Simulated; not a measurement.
**ScTaN2 (P6_3/mmc): one cell, many starting occupations (series 2)**

DFT+U has many self-consistent solutions. How far apart do the states of ScTaN2 (P6_3/mmc) lie when only the starting occupations change? Cell and atoms stay fixed.

Method: DFT PBE+U (U_eff = 1 eV on Ta d), plane waves, PAW, no spin–orbit coupling unless a run says so.

## Step 1: Starting point

It takes space group P6_3/mmc (No. 194, hexagonal). The conventional cell has a = 3.063 Å, b = 3.063 Å, c = 10.623 Å, α = 90.00°, β = 90.00°, γ = 120.00°. N (site symmetry 3m) has 3 Sc at 2.21 Å and 3 Ta at 2.22 Å in its first shell of neighbours. Around Sc (site symmetry -3m) lie 6 N at 2.21 Å. Ta (site symmetry -6m2) has 6 N at 2.22 Å in its first shell of neighbours.

Coordinates:

```cif
data_structure
_symmetry_space_group_name_H-M 'P 1'
_symmetry_Int_Tables_number 1
_cell_length_a 3.0631
_cell_length_b 3.0631
_cell_length_c 10.6231
_cell_angle_alpha 90.000
_cell_angle_beta 90.000
_cell_angle_gamma 120.000
_cell_volume 86.32
loop_
_atom_site_label
_atom_site_type_symbol
_atom_site_fract_x
_atom_site_fract_y
_atom_site_fract_z
_atom_site_occupancy
N1 N 0.66667 0.33333 0.12426 1
N2 N 0.33333 0.66667 0.87574 1
N3 N 0.33333 0.66667 0.62426 1
N4 N 0.66667 0.33333 0.37574 1
Sc1 Sc 0.00000 0.00000 0.50000 1
Sc2 Sc 0.00000 0.00000 0.00000 1
Ta1 Ta 0.66667 0.33333 0.75000 1
Ta2 Ta 0.33333 0.66667 0.25000 1
```

Magnetic order typed: opposed in the cell.

The runs: random orbitals: single harmonics, second filling; random orbitals: fully mixed, first filling; random orbitals: single harmonics, first filling; random orbitals: fully mixed, one electron fewer; random orbitals: drawn by pairs, first filling.

An earlier series on this cell reached its lowest free state from «from atoms, symmetry kept, no search», perhaps among other starts (it ended with site moments under 0.05 μB).

## Step 2: Random orbitals: single harmonics, second filling

Contents of input.yaml:

```yaml
crystal:
  lattice:
    - [3.06307411, 0.0, 0.0]
    - [-1.53153705, 2.65269999, 0.0]
    - [0.0, 0.0, 10.62309831]
  atoms:
    - { symbol: "N", position: [0.6666666667, 0.3333333333, 0.12426188] }
    - { symbol: "N", position: [0.3333333333, 0.6666666667, 0.87573812] }
    - { symbol: "N", position: [0.3333333333, 0.6666666667, 0.62426188] }
    - { symbol: "N", position: [0.6666666667, 0.3333333333, 0.37573812] }
    - { symbol: Sc, position: [0.0, 0.0, 0.5] }
    - { symbol: Sc, position: [0.0, 0.0, 0.0] }
    - { symbol: Ta, position: [0.6666666667, 0.3333333333, 0.75], spin: 0.3 }
    - { symbol: Ta, position: [0.3333333333, 0.6666666667, 0.25], spin: -0.3 }
basis:
  ecutwfc: 420
  ecutrho_ratio: 4
kpoints:
  mp_grid: { grid: [7, 7, 2] }
hamiltonian:
  xc: pbe
  hubbard:
    sites:
      - { site: 6, l: d, u_eff: 1.0, starting_ns: [{ spin: up, occupation_matrix: s6up }, { spin: down, occupation_matrix: s6down }] }
      - { site: 7, l: d, u_eff: 1.0, starting_ns: [{ spin: up, occupation_matrix: s7up }, { spin: down, occupation_matrix: s7down }] }
    occupation_matrices:
      s6up:
        matrix:
          - [0.02, 0.0, 0.0, 0.0, 0.0]
          - [0.0, 0.02, 0.0, 0.0, 0.0]
          - [0.0, 0.0, 0.02, 0.0, 0.0]
          - [0.0, 0.0, 0.0, 0.02, 0.0]
          - [0.0, 0.0, 0.0, 0.0, 0.97]
      s6down:
        matrix:
          - [0.02, 0.0, 0.0, 0.0, 0.0]
          - [0.0, 0.02, 0.0, 0.0, 0.0]
          - [0.0, 0.0, 0.97, 0.0, 0.0]
          - [0.0, 0.0, 0.0, 0.02, 0.0]
          - [0.0, 0.0, 0.0, 0.0, 0.02]
      s7up:
        matrix:
          - [0.02, 0.0, 0.0, 0.0, 0.0]
          - [0.0, 0.02, 0.0, 0.0, 0.0]
          - [0.0, 0.0, 0.02, 0.0, 0.0]
          - [0.0, 0.0, 0.0, 0.97, 0.0]
          - [0.0, 0.0, 0.0, 0.0, 0.02]
      s7down:
        matrix:
          - [0.02, 0.0, 0.0, 0.0, 0.0]
          - [0.0, 0.02, 0.0, 0.0, 0.0]
          - [0.0, 0.0, 0.02, 0.0, 0.0]
          - [0.0, 0.0, 0.0, 0.97, 0.0]
          - [0.0, 0.0, 0.0, 0.0, 0.02]
    ns_hold: { iters: 5 }
scf:
  occupations: { method: gaussian, width: 0.05 }
  lower_state_search: "off"
  max_iter: 150
output:
  forces: true
  stress: true
  eigenvalues: true
  populations: true
  hubbard: { sites: [{ site: 6, l: d }, { site: 7, l: d }] }
magnetization:
  spin_polarized: true
```

The typed matrices put 0.97 on the chosen orbitals and 0.02 on the others, and are held for 5 cycles.

Started as:

```sh
> dft run input.yaml --threads 4 --pin off --max-ram 6144MiB --backend cpu --events-out ev --progress --plain --runs-dir out
```

The program printed, shortened:

```text
Warning: crystal.symmetry: narrowed to the stabiliser of the occupation matrices — unitary ops 12 → 4, anti-unitary 12 → 0; lowered by the specified shells (site 6, l: d), (site 7, l: d); largest admitted image defect 3.6e-9, smallest excluded 7.1e-1 — at a splitting's scale: the group [...]
Warning: RAYON_NUM_THREADS=4 ignored (pool sized by the plan → 4); use --threads N
N: projections on atomic orbitals take those of the free atom [He] 2s2 2p3, of charge +0.00 (hamiltonian.pseudopotentials.projection_atoms); the dataset's partial waves leave at most 9.3e-9 of an orbital's norm unspanned inside its sphere
Sc: projections on atomic orbitals take those of the free atom [Ne] 3s2 3p6 3d1 4s2, of charge +0.00 (hamiltonian.pseudopotentials.projection_atoms); the dataset's partial waves leave at most 3.7e-7 of an orbital's norm unspanned inside its sphere
Ta: projections on atomic orbitals take those of the free atom [Kr 4d10 4f14] 5s2 5p6 5d3 6s2, of charge +0.00 (hamiltonian.pseudopotentials.projection_atoms); the dataset's partial waves leave at most 6.0e-5 of an orbital's norm unspanned inside its sphere
[...]
Pseudopotentials: kind: paw
Pseudopotential: N, paw, valence charge 5, recommended cutoff 420 eV (normal), N.paw
Pseudopotential: Sc, paw, valence charge 11, recommended cutoff 420 eV (normal), Sc.paw
Pseudopotential: Ta, paw, valence charge 13, recommended cutoff 420 eV (normal), Ta.paw
Functional definition: PBE
[...]
Crystal: 8 atoms, lattice volume = 86.317 Å³
Basis set: ecut = 420 eV, 1703 PW (Γ), exchange–correlation on 48×48×144 points (8 copies of the dense FFT grid, shifted against one another)
Bands: 43, of which v1, the nominal top of the filled ones, is band 34 counted from 1 (33 counted from 0)
Symmetry: 4 space group operations
k-points: 32 of 98 (time reversal used)
[...]
WARN: the starting moments were not kept: the SCF closed with an absolute magnetisation of 1.1e-5 μB, where they sum to 0.6 μB in size (2 sites). That is at most 0.1 of that sum. Measured as dr2_m measures the in/out step, that magnetisation stands 1.1e-11 eV from none, at or under the [...]
WARN: hamiltonian.hubbard: on 4 of 4 specified blocks the occupation matrix of this SCF's result fails the test of the specified filling. At site 6 ↑ (sites count from 0 in the list of atoms of the cell that this SCF solves) the least filled combination of the orbitals specified full has [...]
  atom   8  Ta    -0.00000000    -0.00001141     0.00000000
[...]
--- Stress (GPa, compression-positive) ---
        2.428320       0.000000       0.000000
        0.000000       2.428331       0.000000
        0.000000       0.000000       0.831944
  P = ⅓ Tr σ = 1.8962 GPa (18.962 kbar)
--- Band table (eV; the first three rows and the last of 64) ---
[...]
Occupation matrices written to <dir>
--- Löwdin populations: 8 sites ---
  site symbol       q [e]    m [muB]
     0      N      5.7488    -0.0000
     1      N      5.7488    -0.0000
     2      N      5.7488    -0.0000
     3      N      5.7488    -0.0000
     4     Sc     10.2239     0.0000
     5     Sc     10.2239     0.0000
     6     Ta     12.1452     0.0000
     7     Ta     12.1451    -0.0000
  spilling = 0.003925 (of n_electrons = 68.000000)
--- Occupation matrices: 2 shells (run DFT+U table (all-electron-ortho-atomic); ε = 2.33e-3) ---
  Ta6 d_5D: site group D3h (-6m2)
  Ta6 d_5D up     Tr n = 1.8655  λ = 0.301 0.301 0.403 0.403 0.458  [2× xz 0.50 E''(1.00) | 2× x2-y2 0.50 E'(1.00) | z2 1.00 A1'(1.00)]
  Ta6 d_5D dn     Tr n = 1.8655  λ = 0.301 0.301 0.403 0.403 0.458  [2× xz 0.50 E''(1.00) | 2× x2-y2 0.50 E'(1.00) | z2 1.00 A1'(1.00)]
  specified occupation → Ta6 d_5D up: matrix, ‖Δ‖_F = 0.9044, Tr Δ = -0.8155, displaced = 0.9749, d_λ = 0.8445; orbital distance = 1.4142
  specified occupation → Ta6 d_5D dn: matrix, ‖Δ‖_F = 1.0058, Tr Δ = -0.8155, displaced = 1.0769, d_λ = 0.8445; orbital distance = 1.4142
  Ta7 d_5D: site group D3h (-6m2)
  Ta7 d_5D up     Tr n = 1.8655  λ = 0.301 0.301 0.403 0.403 0.458  [2× xz 0.50 E''(1.00) | 2× x2-y2 0.50 E'(1.00) | z2 1.00 A1'(1.00)]
  Ta7 d_5D dn     Tr n = 1.8655  λ = 0.301 0.301 0.403 0.403 0.458  [2× xz 0.50 E''(1.00) | 2× x2-y2 0.50 E'(1.00) | z2 1.00 A1'(1.00)]
  specified occupation → Ta7 d_5D up: matrix, ‖Δ‖_F = 0.9044, Tr Δ = -0.8155, displaced = 0.9749, d_λ = 0.8445; orbital distance = 1.4142
  specified occupation → Ta7 d_5D dn: matrix, ‖Δ‖_F = 0.9044, Tr Δ = -0.8155, displaced = 0.9749, d_λ = 0.8445; orbital distance = 1.4142
  Tr n, λ and their labels are of the run-group-symmetrised matrices; stabiliser: 48 of 48 elements of G0×{1,Θ} (closed), max defect 8.0e-6 at τ = 4.9e-4
```

Wall time 13 s (4 threads of Arm Neoverse V2, shared host); peak memory 0.59 GiB.

Result: no gap, pressure 1.9 GPa, no moment over 0.05 μB in any sphere, largest force component 0.05 eV/Å, 4 symmetry operations imposed. The program reports that the typed filling wasn't kept.

The shells' filling, with natural orbitals sorted by occupation:

| shell | channel | electrons | over 0.8 | 0.2 to 0.8 | under 0.2 |
| --- | --- | --- | --- | --- | --- |
| Ta 5d (atom 7) | up | 1.87 | 0 | 5 | 0 |
| Ta 5d (atom 7) | down | 1.87 | 0 | 5 | 0 |

## Step 3: Random orbitals: fully mixed, first filling

Changes to input.yaml since step 2:

```diff
@@ -12,4 +12,4 @@
     - { symbol: Sc, position: [0.0, 0.0, 0.0] }
-    - { symbol: Ta, position: [0.6666666667, 0.3333333333, 0.75], spin: 0.3 }
-    - { symbol: Ta, position: [0.3333333333, 0.6666666667, 0.25], spin: -0.3 }
+    - { symbol: Ta, position: [0.6666666667, 0.3333333333, 0.75], spin: 2.0 }
+    - { symbol: Ta, position: [0.3333333333, 0.6666666667, 0.25], spin: -2.0 }
 basis:
@@ -28,7 +28,7 @@
         matrix:
-          - [0.02, 0.0, 0.0, 0.0, 0.0]
-          - [0.0, 0.02, 0.0, 0.0, 0.0]
-          - [0.0, 0.0, 0.02, 0.0, 0.0]
-          - [0.0, 0.0, 0.0, 0.02, 0.0]
-          - [0.0, 0.0, 0.0, 0.0, 0.97]
+          - [0.73257, -0.02506, -0.094, -0.39914, 0.0203]
+          - [-0.02506, 0.37046, -0.04229, 0.026, 0.455]
+          - [-0.094, -0.04229, 0.03835, 0.05109, -0.06211]
+          - [-0.39914, 0.026, 0.05109, 0.24398, 0.00422]
+          - [0.0203, 0.455, -0.06211, 0.00422, 0.61465]
       s6down:
@@ -37,3 +37,3 @@
           - [0.0, 0.02, 0.0, 0.0, 0.0]
-          - [0.0, 0.0, 0.97, 0.0, 0.0]
+          - [0.0, 0.0, 0.02, 0.0, 0.0]
           - [0.0, 0.0, 0.0, 0.02, 0.0]
@@ -45,3 +45,3 @@
           - [0.0, 0.0, 0.02, 0.0, 0.0]
-          - [0.0, 0.0, 0.0, 0.97, 0.0]
+          - [0.0, 0.0, 0.0, 0.02, 0.0]
           - [0.0, 0.0, 0.0, 0.0, 0.02]
@@ -49,8 +49,8 @@
         matrix:
-          - [0.02, 0.0, 0.0, 0.0, 0.0]
-          - [0.0, 0.02, 0.0, 0.0, 0.0]
-          - [0.0, 0.0, 0.02, 0.0, 0.0]
-          - [0.0, 0.0, 0.0, 0.97, 0.0]
-          - [0.0, 0.0, 0.0, 0.0, 0.02]
-    ns_hold: { iters: 5 }
+          - [0.73257, -0.02506, -0.094, -0.39914, 0.0203]
+          - [-0.02506, 0.37046, -0.04229, 0.026, 0.455]
+          - [-0.094, -0.04229, 0.03835, 0.05109, -0.06211]
+          - [-0.39914, 0.026, 0.05109, 0.24398, 0.00422]
+          - [0.0203, 0.455, -0.06211, 0.00422, 0.61465]
+    ns_hold: until_converged
 scf:
```

The typed matrices are held until the SCF converges, then released.

Started as:

```sh
> dft run input.yaml --threads 4 --pin off --max-ram 6144MiB --backend cpu --events-out ev --progress --plain --runs-dir out
```

The program printed, shortened:

```text
Warning: crystal.symmetry: narrowed to the stabiliser of the occupation matrices — unitary ops 12 → 1, anti-unitary 12 → 1; lowered by the specified shells (site 6, l: d), (site 7, l: d); largest admitted image defect 2.2e-16, smallest excluded 1.2e-1 — at a splitting's scale: the group [...]
Warning: RAYON_NUM_THREADS=4 ignored (pool sized by the plan → 4); use --threads N
N: projections on atomic orbitals take those of the free atom [He] 2s2 2p3, of charge +0.00 (hamiltonian.pseudopotentials.projection_atoms); the dataset's partial waves leave at most 9.3e-9 of an orbital's norm unspanned inside its sphere
Sc: projections on atomic orbitals take those of the free atom [Ne] 3s2 3p6 3d1 4s2, of charge +0.00 (hamiltonian.pseudopotentials.projection_atoms); the dataset's partial waves leave at most 3.7e-7 of an orbital's norm unspanned inside its sphere
Ta: projections on atomic orbitals take those of the free atom [Kr 4d10 4f14] 5s2 5p6 5d3 6s2, of charge +0.00 (hamiltonian.pseudopotentials.projection_atoms); the dataset's partial waves leave at most 6.0e-5 of an orbital's norm unspanned inside its sphere
[...]
[... 2 set-up lines as earlier in the session ...]
[...]
WARN: the starting moments were not kept: the SCF closed with an absolute magnetisation of 1.0e-5 μB, where they sum to 4 μB in size (2 sites). That is at most 0.1 of that sum. Measured as dr2_m measures the in/out step, that magnetisation stands 1.0e-11 eV from none, at or under the [...]
WARN: hamiltonian.hubbard: on 2 of 4 specified blocks the occupation matrix of this SCF's result fails the test of the specified filling. At site 6 ↑ (sites count from 0 in the list of atoms of the cell that this SCF solves) the least filled combination of the orbitals specified full has [...]
     4     Sc     10.2239    -0.0000
     5     Sc     10.2239     0.0000
     6     Ta     12.1451     0.0000
     7     Ta     12.1451    -0.0000
  spilling = 0.003925 (of n_electrons = 68.000000)
--- Occupation matrices: 2 shells (run DFT+U table (all-electron-ortho-atomic); ε = 6.88e-4) ---
  Ta6 d_5D: site group D3h (-6m2)
  Ta6 d_5D up     Tr n = 1.8655  λ = 0.301 0.301 0.403 0.403 0.458  [2× xz 0.50 E''(1.00) | 2× x2-y2 0.50 E'(1.00) | z2 1.00 A1'(1.00)]
  Ta6 d_5D dn     Tr n = 1.8655  λ = 0.301 0.301 0.403 0.403 0.458  [2× xz 0.50 E''(1.00) | 2× x2-y2 0.50 E'(1.00) | z2 1.00 A1'(1.00)]
  specified occupation → Ta6 d_5D up: matrix, ‖Δ‖_F = 0.9948, Tr Δ = +0.1345, displaced = 1.0688, d_λ = 0.9424; orbital distance = 1.0668
  specified occupation → Ta6 d_5D dn: matrix, ‖Δ‖_F = 0.8018, Tr Δ = -1.7655, displaced = 0.8828, d_λ = 0.8018; orbital distance = 0.0000
  Ta7 d_5D: site group D3h (-6m2)
  Ta7 d_5D up     Tr n = 1.8655  λ = 0.301 0.301 0.403 0.403 0.458  [2× xz 0.50 E''(1.00) | 2× x2-y2 0.50 E'(1.00) | z2 1.00 A1'(1.00)]
  Ta7 d_5D dn     Tr n = 1.8655  λ = 0.301 0.301 0.403 0.403 0.458  [2× xz 0.50 E''(1.00) | 2× x2-y2 0.50 E'(1.00) | z2 1.00 A1'(1.00)]
  specified occupation → Ta7 d_5D up: matrix, ‖Δ‖_F = 0.8018, Tr Δ = -1.7655, displaced = 0.8828, d_λ = 0.8018; orbital distance = 0.0000
  specified occupation → Ta7 d_5D dn: matrix, ‖Δ‖_F = 0.9948, Tr Δ = +0.1345, displaced = 1.0688, d_λ = 0.9424; orbital distance = 1.0668
  Tr n, λ and their labels are of the run-group-symmetrised matrices; stabiliser: 48 of 48 elements of G0×{1,Θ} (closed), max defect 3.0e-6 at τ = 1.5e-4
```

It took 34 s on 4 threads of Arm Neoverse V2, shared host; peak memory 0.71 GiB.

Result: no gap, pressure 1.9 GPa, no moment over 0.05 μB in any sphere, largest force component 0.05 eV/Å, 1 symmetry operation imposed. The program reports that the typed filling wasn't kept.

The shells' filling, with natural orbitals sorted by occupation:

| shell | channel | electrons | over 0.8 | 0.2 to 0.8 | under 0.2 |
| --- | --- | --- | --- | --- | --- |
| Ta 5d (atom 7) | up | 1.87 | 0 | 5 | 0 |
| Ta 5d (atom 7) | down | 1.87 | 0 | 5 | 0 |

## Step 4: Random orbitals: single harmonics, first filling

Changes to input.yaml since step 3:

```diff
@@ -28,7 +28,7 @@
         matrix:
-          - [0.73257, -0.02506, -0.094, -0.39914, 0.0203]
-          - [-0.02506, 0.37046, -0.04229, 0.026, 0.455]
-          - [-0.094, -0.04229, 0.03835, 0.05109, -0.06211]
-          - [-0.39914, 0.026, 0.05109, 0.24398, 0.00422]
-          - [0.0203, 0.455, -0.06211, 0.00422, 0.61465]
+          - [0.97, 0.0, 0.0, 0.0, 0.0]
+          - [0.0, 0.97, 0.0, 0.0, 0.0]
+          - [0.0, 0.0, 0.02, 0.0, 0.0]
+          - [0.0, 0.0, 0.0, 0.02, 0.0]
+          - [0.0, 0.0, 0.0, 0.0, 0.02]
       s6down:
@@ -49,8 +49,8 @@
         matrix:
-          - [0.73257, -0.02506, -0.094, -0.39914, 0.0203]
-          - [-0.02506, 0.37046, -0.04229, 0.026, 0.455]
-          - [-0.094, -0.04229, 0.03835, 0.05109, -0.06211]
-          - [-0.39914, 0.026, 0.05109, 0.24398, 0.00422]
-          - [0.0203, 0.455, -0.06211, 0.00422, 0.61465]
-    ns_hold: until_converged
+          - [0.02, 0.0, 0.0, 0.0, 0.0]
+          - [0.0, 0.02, 0.0, 0.0, 0.0]
+          - [0.0, 0.0, 0.97, 0.0, 0.0]
+          - [0.0, 0.0, 0.0, 0.02, 0.0]
+          - [0.0, 0.0, 0.0, 0.0, 0.97]
+    ns_hold: { iters: 12 }
 scf:
```

The typed matrices put 0.97 on the chosen orbitals and 0.02 on the others, and are held for 12 cycles.

Started as:

```sh
> dft run input.yaml --threads 4 --pin off --max-ram 6144MiB --backend cpu --events-out ev --progress --plain --runs-dir out
```

The program printed, shortened:

```text
Warning: crystal.symmetry: narrowed to the stabiliser of the occupation matrices — unitary ops 12 → 4, anti-unitary 12 → 0; lowered by the specified shells (site 6, l: d), (site 7, l: d); largest admitted image defect 3.6e-9, smallest excluded 7.1e-1 — at a splitting's scale: the group [...]
Warning: RAYON_NUM_THREADS=4 ignored (pool sized by the plan → 4); use --threads N
N: projections on atomic orbitals take those of the free atom [He] 2s2 2p3, of charge +0.00 (hamiltonian.pseudopotentials.projection_atoms); the dataset's partial waves leave at most 9.3e-9 of an orbital's norm unspanned inside its sphere
Sc: projections on atomic orbitals take those of the free atom [Ne] 3s2 3p6 3d1 4s2, of charge +0.00 (hamiltonian.pseudopotentials.projection_atoms); the dataset's partial waves leave at most 3.7e-7 of an orbital's norm unspanned inside its sphere
Ta: projections on atomic orbitals take those of the free atom [Kr 4d10 4f14] 5s2 5p6 5d3 6s2, of charge +0.00 (hamiltonian.pseudopotentials.projection_atoms); the dataset's partial waves leave at most 6.0e-5 of an orbital's norm unspanned inside its sphere
[...]
[... 2 set-up lines as earlier in the session ...]
[...]
WARN: the starting moments were not kept: the SCF closed with an absolute magnetisation of 7.5e-6 μB, where they sum to 4 μB in size (2 sites). That is at most 0.1 of that sum. Measured as dr2_m measures the in/out step, that magnetisation stands 4.8e-12 eV from none, at or under the [...]
WARN: hamiltonian.hubbard: on 2 of 4 specified blocks the occupation matrix of this SCF's result fails the test of the specified filling. At site 6 ↑ (sites count from 0 in the list of atoms of the cell that this SCF solves) the least filled combination of the orbitals specified full has [...]
     4     Sc     10.2239     0.0000
     5     Sc     10.2239     0.0000
     6     Ta     12.1451     0.0000
     7     Ta     12.1452    -0.0000
  spilling = 0.003925 (of n_electrons = 68.000000)
--- Occupation matrices: 2 shells (run DFT+U table (all-electron-ortho-atomic); ε = 8.29e-4) ---
  Ta6 d_5D: site group D3h (-6m2)
  Ta6 d_5D up     Tr n = 1.8655  λ = 0.301 0.301 0.403 0.403 0.458  [2× xz 0.50 E''(1.00) | 2× x2-y2 0.50 E'(1.00) | z2 1.00 A1'(1.00)]
  Ta6 d_5D dn     Tr n = 1.8655  λ = 0.301 0.301 0.403 0.403 0.458  [2× xz 0.50 E''(1.00) | 2× x2-y2 0.50 E'(1.00) | z2 1.00 A1'(1.00)]
  specified occupation → Ta6 d_5D up: matrix, ‖Δ‖_F = 1.0402, Tr Δ = +0.1345, displaced = 1.1139, d_λ = 0.9424; orbital distance = 1.2247
  specified occupation → Ta6 d_5D dn: matrix, ‖Δ‖_F = 0.8018, Tr Δ = -1.7655, displaced = 0.8828, d_λ = 0.8018; orbital distance = 0.0000
  Ta7 d_5D: site group D3h (-6m2)
  Ta7 d_5D up     Tr n = 1.8655  λ = 0.301 0.301 0.403 0.403 0.458  [2× xz 0.50 E''(1.00) | 2× x2-y2 0.50 E'(1.00) | z2 1.00 A1'(1.00)]
  Ta7 d_5D dn     Tr n = 1.8655  λ = 0.301 0.301 0.403 0.403 0.458  [2× xz 0.50 E''(1.00) | 2× x2-y2 0.50 E'(1.00) | z2 1.00 A1'(1.00)]
  specified occupation → Ta7 d_5D up: matrix, ‖Δ‖_F = 0.8018, Tr Δ = -1.7655, displaced = 0.8828, d_λ = 0.8018; orbital distance = 0.0000
  specified occupation → Ta7 d_5D dn: matrix, ‖Δ‖_F = 1.0894, Tr Δ = +0.1345, displaced = 1.1690, d_λ = 0.9424; orbital distance = 1.5811
  Tr n, λ and their labels are of the run-group-symmetrised matrices; stabiliser: 48 of 48 elements of G0×{1,Θ} (closed), max defect 3.1e-6 at τ = 1.8e-4
```

Wall time 23 s (4 threads of Arm Neoverse V2, shared host); peak memory 0.6 GiB.

Result: no gap, pressure 1.9 GPa, no moment over 0.05 μB in any sphere, largest force component 0.05 eV/Å, 4 symmetry operations imposed. The program reports that the typed filling wasn't kept.

The shells' filling, with natural orbitals sorted by occupation:

| shell | channel | electrons | over 0.8 | 0.2 to 0.8 | under 0.2 |
| --- | --- | --- | --- | --- | --- |
| Ta 5d (atom 7) | up | 1.87 | 0 | 5 | 0 |
| Ta 5d (atom 7) | down | 1.87 | 0 | 5 | 0 |

(Part 1 of 2 ends here.)
